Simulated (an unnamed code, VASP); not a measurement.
# One calculation of NiO2, two programs

```
Ni O
1.0
     1.39939    2.42382    0.00000
    -4.19817    2.42382    0.00000
     0.00000    0.00000    4.61827
Ni O
2 4
Direct
  0.00000 0.00000 0.50000
  0.50000 0.50000 0.50000
  0.50000 0.16667 0.29396
  0.00000 0.66667 0.29396
  0.50000 0.83333 0.70604
  0.00000 0.33333 0.70604
```

The cell comes from a database or a generator and needn't be the stable form of this composition.

Alike in both runs: task single point; functional PBE; k mesh 7 × 4 × 5; occupations fermi-dirac, width 0.05 eV; collinear spin, antiferromagnetic start; Hubbard terms Ni d U = 6 eV.

|  | VASP | unnamed code |
| --- | --- | --- |
| version | VASP 6.6.1 | unnamed code |
| potentials or method | VASP PAW PBE potentials, release 64 (Ni, O) | unnamed-code PAW |
| plane-wave cutoff (eV) | 520 | 420 |
| valence electrons in the cell | 44 | 60 |

The unnamed code gave:

```
gap on the k mesh at the Fermi level (eV)       : 1.41
least direct gap on the mesh (eV)               : 1.57
pressure (GPa)                                  : 3.7
largest component of the traceless stress (GPa) : 0.48
rms of the force components (eV/Å)              : 0.069
net moment per atom (μB)                        : 0.00
```

Problem. Estimate VASP's values.

Solution. gap on the k mesh at the Fermi level (eV): 1.28; least direct gap on the mesh (eV): 1.44; pressure (GPa): -4.5; largest component of the traceless stress (GPa): 2.37; rms of the force components (eV/Å): 0.182; net moment per atom (μB): 0.00.

The programs project onto different local orbitals, so the same U acts differently. Atom by atom the forces differ by 0.251 eV/Å (rms over components). The two sets of potentials don't hold the same shells in valence.

Caveats: an odd mesh through Γ misses points on the zone boundary, where band edges often lie (VASP); the magnetic or orbital state may not be the lowest (unnamed code); odd divisions of the mesh miss points on the zone boundary, where band edges often lie, so the gap on the mesh can be too wide (unnamed code); the pressure holds a Pulay correction of +0.9 GPa for the finite cutoff (unnamed code); the starting moments weren't kept (unnamed code). The state reached can hang on the start; a lower one may exist.

Run times:

- unnamed code: 17 s of wall time on 2 threads of an Arm Neoverse V2, started by `dft run input.yaml --threads 2 --pin off --max-ram 5632MiB --backend cpu --events-out ev --progress --plain --runs-dir out`.

Each time is that of a single run on a shared host, so it is rough. A run may also have computed things that aren't shown. The unnamed code was a development build. These times show the scale of the cost.
